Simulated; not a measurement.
## Two runs on GaIr

The cell comes from COD entry 1523837, which wasn't checked; take it as a given geometry.

First run: DFT, PBEsol, PAW with the program's default frozen-core files, scalar-relativistic.

Command: `dft run input.yaml --threads 1 --pin off --max-ram 2048MiB --backend cpu --events-out ev --progress --plain --runs-dir out` The run took 2.2 s on 1 thread of AMD EPYC 9R45 96-Core Processor (Zen 5), with other jobs on the host, peak memory 0.47 GiB.

```yaml
crystal:
  lattice:
    - [3.004, 0.0, 0.0]
    - [0.0, 3.004, 0.0]
    - [0.0, 0.0, 3.004]
  atoms:
    - { symbol: Ga, position: [0.0, 0.0, 0.0] }
    - { symbol: Ir, position: [0.5, 0.5, 0.5] }
kpoints:
  mp_grid: { grid: [12, 12, 12] }
  band_path:
    path:
      - [0.0, 0.0, 0.0]
      - [0.0, 0.5, 0.0]
      - [0.5, 0.5, 0.0]
      - [0.0, 0.0, 0.0]
      - [0.5, 0.5, 0.5]
      - [0.0, 0.5, 0.0]
      - [0.5, 0.5, 0.5]
      - [0.5, 0.5, 0.0]
    npoints: 5
scf:
  occupations: { method: fermi_dirac, width: 0.05 }
hamiltonian:
  xc: pbesol
  pseudopotentials: { kind: paw }
output:
  forces: true
  stress: true
  eigenvalues: true
  efg: { contact_densities: true }
  write_density: true
  write_potential: true
  elf: true
  volumetric_format: npy
```

Result: converged; pressure 3.99 GPa; no gap on the k mesh; 6 SCF iterations.

No spin–orbit coupling, which matters for the heavy atoms here.

The input is then changed:

```diff
@@ -22,7 +22,9 @@
 scf:
   occupations: { method: fermi_dirac, width: 0.05 }
+  algorithm: direct_min
 hamiltonian:
   xc: pbesol
   pseudopotentials: { kind: paw }
+  dispersion: d3bjatm
 output:
   forces: true
@@ -30,7 +32,3 @@
   eigenvalues: true
   efg: { contact_densities: true }
-  write_density: true
-  write_potential: true
-  elf: true
-  volumetric_format: npy
```

Question: Predict the outcome of the changed run.

Answer: It converged; pressure -1.20 GPa; no gap on the k mesh; 5 SCF iterations.
